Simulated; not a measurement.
**LiPb: enthalpy against pressure**

LiPb, Pm-3m, a = 3.515 Å. The structure is a COD entry; whether it is the stable form wasn't checked. The program: PBEsol, PAW, 420 eV, Γ-centred 12×12×12 mesh on 2 atoms, Gaussian smearing 0.10 eV; no spin polarisation. Cell and atoms are relaxed at each pressure, and no other structure is tried, so the rows at high pressure may lie past a change of phase. y is the enthalpy over the state at zero pressure; there V0 = 21.716 Å³/atom. The pressures are the targets, met within 0.05 GPa.

| P (GPa) | y (eV/atom) |
| --- | --- |
| -3.0 | -0.4264 |
| 0.0 | 0.0000 |
| 3.0 | 0.3918 |
| 8.0 | 0.9954 |
| 15.0 | 1.7589 |
| 30.0 | ? |
| 60.0 | 5.8392 |

Fit y = c1 P + c2 P² + c3 P³ to the other rows, say what c1 and c2 mean, and predict the missing value.

Least squares on the rows shown. y = 0.13571 P − 0.0014396 P² + 1.3329×10⁻⁵ P³. Since dH/dP = V, c1 is V0: 0.13571 eV/GPa × 160.2 = 21.741 Å³ against 21.716; c2 = −V0/(2B0) gives B0 = 47 GPa, where a Birch–Murnaghan fit to the volumes of the same runs (not shown) gives 36 GPa: a cubic over this range folds the higher terms into c2. Above P = −c2/(3 c3) = 36 GPa the cubic's slope, the volume, would rise with pressure, so the form fails there. At P = 30.0 the fit asked for gives 3.1355 eV/atom. The run gave 3.2486 eV/atom, so the fit is 0.1131 eV/atom too low, 1.8 % of the span of the series, against an rms of 0.0038 eV/atom on the fitted rows. With a term in P⁴ added, a fit to the same known rows predicts 3.2755 eV/atom, so most of the miss is curvature that the known rows already hold.

The mesh isn't the same in all rows (12×12×12, 14×14×14). Spin–orbit coupling is left out, which can shift energies with elements as heavy as these.

Timing: 7 of the runs behind this (inputs of 2 atoms) took 1.6 to 31 s of wall time each (median 23 s), on 1 to 4 threads of AMD EPYC 9R45 (Zen 5) or Arm Neoverse N1. Of these: PBEsol cell relaxation, 1.6 s on 4 threads. Launch command of the longest: `dft run input.yaml --threads 1 --pin off --max-ram 2560MiB --backend cpu --events-out ev --progress --plain --runs-dir out`. The hosts were shared, so the times are rough. The program was a development build.
